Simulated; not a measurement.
All numbers below come from DFT PBE, scalar-relativistic, plane waves, PAW. All cells share a 420 eV cutoff and Γ-centred k meshes spaced at most about 0.3 Å⁻¹ (about 0.25 or finer for metals, 2π included). No spin polarisation.

Each guess is relaxed in cell and atoms at zero pressure, on a coarse mesh first where it starts far from rest and then on a converged one. The steps can't lower the symmetry of the start, but it can rise. Energies are static (0 K, no zero-point motion).

Two unrelaxed guesses for GeBr4:

A.

Space group P6/mmm (No. 191). a = 6.002 Å, b = 6.002 Å, c = 6.549 Å, α = 90.00°, β = 90.00°, γ = 120.00°
```csv
atom,site,symmetry,x,y,z
Ge,1a,6/mmm,0.0000,0.0000,0.0000
Br,1b,6/mmm,0.0000,0.0000,0.5000
Br,3f,mmm,0.5000,0.0000,0.0000
```

B.

Space group P6/mmm (No. 191). a = 5.218 Å, b = 5.218 Å, c = 9.529 Å, α = 90.00°, β = 90.00°, γ = 120.00°
```json
{"atom": "Ge", "site": "1b", "symmetry": "6/mmm", "x": "0.0000", "y": "0.0000", "z": "0.5000"}
{"atom": "Br", "site": "4h", "symmetry": "3m.", "x": "0.3333", "y": "0.6667", "z": "0.7080"}
```

Question: Which guess leads to the lower structure, and by how much?

Answer: A ends lower, by 0.32 eV/atom. A: P6/mmm at 40.9 Å³/atom → P6/mmm at 34.5 Å³/atom; B: P6/mmm at 44.9 Å³/atom → P6/mmm at 35.8 Å³/atom. Counting Br atoms around Ge (those within 1.25 times the shortest such distance or 1.15 times the sum of covalent radii; a plus sign parts nearer from farther groups; the shortest distance is added where it is long for a bond), the end of A has Ge 2+6 and the end of B has Ge 12 from 3.4 Å. End of A. Conventional cell: a = 6.121 Å, c = 5.324 Å. Ge has 2 Br at 2.66 Å and 6 Br at 3.06 Å; around Br on a site of symmetry 6/mmm lie 2 Ge at 2.66 Å; around Br on a site of symmetry mmm lie 2 Ge at 3.06 Å and 4 Br at 3.06 Å. End of B. Conventional cell: a = 5.024 Å, c = 8.184 Å. Around Ge lie 12 Br at 3.37 Å (long contacts); Br is surrounded by 3 Br at 2.90 Å, 3 Ge at 3.37 Å and 1 Br at 3.45 Å.

Ends held by symmetry can be saddle points. Neither end is the lowest form computed: that has space group Pa-3 (No. 205), is reached from a measured cell (COD) and lies 0.58 eV/atom below the better end. Weakly bound directions are ill-defined at this level, which has no dispersion term (P6/mmm at 35.8 Å³/atom), and this can change margins and order among such cells. Some structure types and database cells were kept out of the candidates from the start, so a known form may be missing.
